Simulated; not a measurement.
The cell is COD entry 4343767, as deposited and not checked against the literature; nothing was relaxed.

An input for SnP: DFT, PBE, PAW with the program's default frozen-core files, scalar-relativistic.

Command: `dft run input.yaml --threads 1 --pin off --max-ram 2048MiB --backend cpu --events-out ev --progress --plain --runs-dir out` The run took 29 s on 1 thread of Arm Neoverse V2, with other jobs on the host, peak memory 0.45 GiB.

```yaml
crystal:
  lattice:
    - [-1.9155, 1.9155, 2.9815]
    - [1.9155, -1.9155, 2.9815]
    - [1.9155, 1.9155, -2.9815]
  atoms:
    - { symbol: Sn, position: [0.0, 0.0, 0.0] }
    - { symbol: P, position: [0.428, 0.428, 0.0] }
kpoints:
  mp_grid: { grid: [13, 13, 13] }
  band_path:
    path:
      - [0.0, 0.0, 0.0]
      - [0.0, 0.0, 0.5]
      - [0.25, 0.25, 0.25]
      - [0.0, 0.5, 0.0]
      - [0.0, 0.0, 0.0]
      - [0.5, 0.5, -0.5]
      - [0.3531893066, 0.6468106934, -0.3531893066]
      - [-0.3531893066, 0.3531893066, 0.3531893066]
      - [0.0, 0.0, 0.0]
    npoints: 14
scf:
  occupations: { method: fermi_dirac, width: 0.05 }
hamiltonian:
  xc: pbe
  pseudopotentials: { kind: paw }
output:
  forces: true
  stress: true
  eigenvalues: true
  efg: { contact_densities: true }
  populations: true
  bader: true
  dos: { projected: true, de: 0.2, e_range: [-14, 8] }
  write_density: true
  write_potential: true
  elf: true
  volumetric_format: npy
```

Set-up and iterations as logged by the program (the results part is left out, to be predicted):

```
Engine: dft
Pseudopotentials: kind: paw
Pseudopotential: Sn, paw, valence charge 14, recommended cutoff 420 eV (normal)
Pseudopotential: P, paw, valence charge 5, recommended cutoff 420 eV (normal)
Functional definition: PBE
  parameter kappa = 0.804
  parameter beta = 0.06672455060314922
  exchange = pbe_x(kappa = kappa, mu = beta*pi^2/3)
  correlation = pbe_c(beta = beta)
Crystal: 2 atoms, lattice volume = 43.758 Å³
Basis set: ecut = 420 eV, 869 PW (Γ), exchange–correlation on 54×54×54 points (8 copies of the dense FFT grid, shifted against one another)
Bands: 14, of which v1, the nominal top of the filled ones, is band 10 counted from 1 (9 counted from 0)
Symmetry: 8 space group operations
Space group: I4mm (ITA 107), of the structure as read, at distance tolerance 3.5e-5 Å
k-points: 196 of 2197 (time reversal used)
Non-local potential: Sn, projectors of the file, l = 0: 2, l = 1: 2, l = 2: 2, l = 3: 2
Non-local potential: P, projectors of the file, l = 0: 2, l = 1: 2, l = 2: 2
PAW form: soft (Blöchl's): semilocal exchange-correlation on the pseudo side does not see the compensation charge
PAW one-centre angular grid: Sn, 590 points (default); XC on 64 Gauss nodes
PAW one-centre angular grid: P, 110 points (default); XC on 64 Gauss nodes
Initial density: superposition of atomic densities (neutral atoms: chi_scale 0, normalization atom), corrected by the library's trained network
Initial wavefunctions: pseudopotential atomic-orbital guess
Functional: x = pbe(κ = 0.804, μ = 0.2195149727645171), c = pbe(β = 0.06672455060314922)
SCF iter   1: F=—  HF=-6779.914988 eV  |F-HF|=—  |Δ(HF+E_count)|=         —  Δρ=1.64e-3  dr2=1.10e-3  ethr=1.77e-3  ⟨swp⟩=6.3  Hψ=17611  notcnv=0
SCF iter   2: F=—  HF=-6779.914352 eV  |F-HF|=—  |Δ(HF+E_count)|=   6.37e-4  Δρ=8.84e-4  dr2=3.18e-4  ethr=5.77e-6  ⟨swp⟩=2.5  Hψ=6659  notcnv=0
SCF iter   3: F=—  HF=-6779.914337 eV  |F-HF|=—  |Δ(HF+E_count)|=   1.45e-5  Δρ=3.67e-4  dr2=5.67e-5  ethr=1.68e-6  ⟨swp⟩=2.2  Hψ=4648  notcnv=0
SCF iter   4: F=—  HF=-6779.914349 eV  |F-HF|=—  |Δ(HF+E_count)|=   1.22e-5  Δρ=1.37e-4  dr2=6.02e-6  ethr=2.99e-7  ⟨swp⟩=2.0  Hψ=3328  notcnv=0
SCF iter   5: F=—  HF=-6779.914348 eV  |F-HF|=—  |Δ(HF+E_count)|=   1.62e-6  Δρ=1.78e-5  dr2=1.46e-7  ethr=3.17e-8  ⟨swp⟩=2.0  Hψ=4622  notcnv=0
SCF iter   6: F=-6779.914348 eV  HF=-6779.914348 eV  |F-HF|=7.59e-9  |Δ(HF+E_count)|=   7.56e-8  Δρ=6.99e-6  dr2=1.37e-8  ethr=5.26e-10  ⟨swp⟩=11.6  Hψ=20193  notcnv=0
```

Problem. What pressure will this run report?

Solution. 3.21 GPa (positive in compression).

Problem. How large will the largest force be?

Solution. 0.408 eV/Å.

Problem. Is there a band gap?

Solution. none: with an odd electron count and no spin polarisation the bands can't all be full, a metal in this set-up (spin order or a larger cell could open a gap).
